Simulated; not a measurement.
# MgSe: the effect of functional

The system is MgSe.

```
Se Mg
1.0
     4.24942    0.00000    0.00000
    -2.12471    3.68011    0.00000
     0.00000    0.00000    6.86186
Se Mg
2 2
Cartesian
  0.0000 2.4534 2.5848
  2.1247 1.2267 6.0157
  0.0000 2.4534 6.8503
  2.1247 1.2267 3.4194
```

The cell comes from a database or a generator and needn't be the stable form of this composition.

The cell isn't the ideal one: volume scaled by 1.02.

Alike in all runs:

- Program: an electronic-structure code
- Task: single point
- Potentials or basis: all-electron LAPW, scalar-relativistic
- Cutoff: 201 eV (chosen from the basis error)
- Basis error allowed: 0.002 eV/atom
- k mesh: 7 × 7 × 4
- Occupations: fermi-dirac, width 0.05 eV
- Spin: no spin polarisation

```csv
functional,gap on the mesh (eV),pressure (GPa)
LDA,2.31,-2.6
PBEsol,2.44,-1.1
r2SCAN,?,?
```

Q: What does the run with functional r2SCAN give?

A: gap on the mesh 3.27 eV; pressure -1.0 GPa.

Wall-clock times with 4 atoms in the input: LDA single point, 13 s; PBEsol single point, 14 s; r2SCAN single point, 16 s. They ran on 2 threads of Arm Neoverse V2. Each time covers all that its run computed. The hosts were shared, so the times are rough. The program was a development build.
